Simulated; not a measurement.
Runs of the program on BeTe. Symmetry: F-43m, No. 216, cubic system. Conventional cell: a = 5.540 Å, b = 5.540 Å, c = 5.540 Å, α = 90.00°, β = 90.00°, γ = 90.00°. Te (site symmetry -43m) is surrounded by 4 Be at 2.40 Å. Be (site symmetry -43m) has 4 Te at 2.40 Å as nearest neighbours.

```csv
task,level,potentials or basis,k mesh,cutoff (eV),basis error allowed,mesh quality,gap on the mesh (eV),pressure (GPa)
band structure,r2SCAN,"all-electron LAPW, scalar-relativistic",8 × 8 × 8,227,0.001 eV/atom,not flagged,2.22,4.2
single point,PBE,all-electron PAW datasets made for the crystal,4 × 4 × 4,180,-,coarse,1.85,(b)
single point,HSE06,all-electron PAW datasets made for the crystal,4 × 4 × 4,270,-,coarse,2.54,3.8
single point,PBE0,all-electron PAW datasets made for the crystal,4 × 4 × 4,270,-,coarse,(a),3.8
```

Alike in all rows: no spin polarisation; cell as given; smearing fermi-dirac 0.05 eV.

Fill in the values left out.

(a) 3.22; (b) 4.8.

Caveats: some runs use coarse meshes; spin-orbit coupling is left out, which moves the levels of the heavy elements.

A k mesh can miss the band edges, and the runs leave out spin-orbit coupling on Te.

The runs don't all hold the same shells in valence.

Wall time of the runs with 2 atoms in the input: PBE single point, 1.9 s; r2SCAN band structure, 12 s; PBE0 single point, 20 s; HSE06 single point, 20 s. They ran on one thread of Arm Neoverse V1 or Arm Neoverse V2. Each time covers all that its run computed. The hosts were shared with other jobs. The program was a development build.
